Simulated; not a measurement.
# ZnPd: pressure against volume

An exercise on one series of results from a longer session: the logs are not shown, and one member is left open.

Computed with an electronic-structure code (DFT PBE, scalar-relativistic, unless a step's input says otherwise).

**The system as given**

The structure is tetragonal, space group P4/mmm (No. 123). Conventional cell: a = 2.899 Å, b = 2.899 Å, c = 3.346 Å, α = 90.00°, β = 90.00°, γ = 90.00°. Around Zn (site symmetry 4/mmm) lie 8 Pd at 2.65 Å and 4 Zn at 2.90 Å. Pd (site symmetry 4/mmm) has 8 Zn at 2.65 Å and 4 Pd at 2.90 Å as nearest neighbours.

As a file:

```cif
data_structure
_symmetry_space_group_name_H-M 'P 1'
_symmetry_Int_Tables_number 1
_cell_length_a 2.8991
_cell_length_b 2.8991
_cell_length_c 3.3460
_cell_angle_alpha 90.000
_cell_angle_beta 90.000
_cell_angle_gamma 90.000
_cell_volume 28.12
loop_
_atom_site_label
_atom_site_type_symbol
_atom_site_fract_x
_atom_site_fract_y
_atom_site_fract_z
_atom_site_occupancy
Zn1 Zn 0.50000 0.50000 0.50000 1
Pd1 Pd 0.00000 0.00000 0.00000 1
```

The structure is an experimental refinement, used without relaxation.

Atoms are numbered in the order of the input: Zn1, Pd2.

Set-up of the first run:

File input.yaml:

```yaml
crystal:
  lattice:
    - [2.8499903795, 0.0, 0.0]
    - [0.0, 2.8499903795, 0.0]
    - [0.0, 0.0, 3.2892771776]
  atoms:
    - { symbol: Zn, position: [0.5, 0.5, 0.5] }
    - { symbol: Pd, position: [0.0, 0.0, 0.0] }
kpoints:
  mp_grid: { grid: [14, 14, 12] }
scf:
  occupations: { method: fermi_dirac, width: 0.08 }
hamiltonian:
  xc: pbe
  pseudopotentials: { kind: all_electron, lapw: { basis_error: 0.001 } }
output:
  forces: true
  stress: true
  eigenvalues: true
```

Started as:

```
$ dft run input.yaml --threads 1 --pin off --max-ram 2048MiB --backend cpu --events-out ev --progress --plain --runs-dir out
```

Among the steps run: Volume × 0.95, LAPW; Volume × 0.95, PAW; Volume × 0.95, crystal datasets; Volume × 0.975, LAPW; Volume × 0.975, PAW; Volume × 1.025, LAPW; Volume × 1.025, PAW; Volume × 1.05, LAPW; Volume × 1.05, PAW; Volume × 1.05, crystal datasets.

One table of the session follows, with a row left open; its other results are not shown here.

It belongs to the step «The equation of state». 

| method | volume (Å³/atom) | pressure (GPa) |
| --- | --- | --- |
| LAPW | 13.358 | 13.19 |
| LAPW | 13.710 | 8.16 |
| LAPW | 14.062 | 3.84 |
| LAPW | 14.413 | 0.13 |
| LAPW | 14.765 | ? |
| PAW | 13.358 | 13.21 |
| PAW | 13.710 | 8.18 |
| PAW | 14.062 | 3.86 |
| PAW | 14.413 | 0.15 |
| PAW | 14.765 | -3.04 |
| crystal datasets | 13.358 | 13.19 |
| crystal datasets | 14.062 | 3.84 |
| crystal datasets | 14.765 | -3.07 |

**Question.** Estimate the row for LAPW, 14.765.

The run gave: pressure (GPa): -3.06. In the column «pressure (GPa)» it lies between crystal datasets, 14.765 (-3.07) and PAW, 14.765 (-3.04).

To keep in mind: Shape and positions are held, so a fully relaxed modulus can be lower. Warnings in the runs' records: gradients without spin orbit, crystal datasets made.

Cost: 13 timed runs behind this (inputs of 2 atoms) took 5.1 to 47 s of wall time each (median 36 s), on one thread (processor not recorded). The program was a development build.
